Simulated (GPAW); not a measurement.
Runs of GPAW 26.7.0 on NbW. Symmetry: Cmmm, No. 65, orthorhombic system. Conventional cell: a = 3.235 Å, b = 4.547 Å, c = 4.598 Å, α = 90.00°, β = 90.00°, γ = 90.00°. Around W (site symmetry mmm) lie 4 W at 2.79 Å and 4 Nb at 2.81 Å. Around Nb (site symmetry mmm) lie 4 Nb at 2.79 Å and 4 W at 2.81 Å. The cell comes from a database or a generator and needn't be the stable form of this composition.

```csv
task,level,potentials or basis,cell,k mesh,ranks,gap on the mesh (eV),pressure (GPa),V0 of scaled cells (Å³/atom),B0 (GPa)
single point,PBE,"GPAW PAW data sets (gpaw-data 1.2.1), pw","atoms moved at random, drawn with an rms of 0.05 Å",10 × 10 × 6,-,none,-0.1,-,-
equation of state,PBEsol,"PAW data sets generated in the run's folder for this functional, pw",as given,8 × 8 × 5,-,-,-,16.43,250
equation of state,PBE,"GPAW PAW data sets (gpaw-data 1.2.1), pw",as given,10 × 10 × 6,-,-,-,(b),233
equation of state,LDA,"the program's PAW data sets (release 1.2.1) made for this functional, pw",as given,8 × 8 × 5,-,-,-,16.08,(a)
single point,PBE,"GPAW PAW data sets (gpaw-data 1.2.1), pw",as given,10 × 10 × 6,-,none,-0.2,-,-
```

Alike in all rows: no spin polarisation; cutoff (eV) 600; smearing fermi-dirac 0.05 eV.

Question: Fill in the values left out.

Answer: (a) 260; (b) 16.90.

Caveats: the cell was scaled at fixed shape and fractional positions, which overstates the stiffness of a crystal with free parameters, most of all of layers and chains (some runs).

A k mesh can miss the band edges, and the runs leave out spin-orbit coupling on Nb, W.

A gap of «none» marks a metal or a gap under the smearing width.

Wall time of the runs with 2 atoms in the input: LDA equation of state, 3.7 min; PBE single point (2 runs), 2.4 to 5.2 min each; PBEsol equation of state, 3.8 min; PBE equation of state, 15 min. They ran on one thread of Intel Xeon at 2.5 GHz (Skylake/Cascade Lake) or Intel Xeon at 2.7 GHz. Each time covers all that its run computed. The hosts were shared with other jobs, which can slow a run.
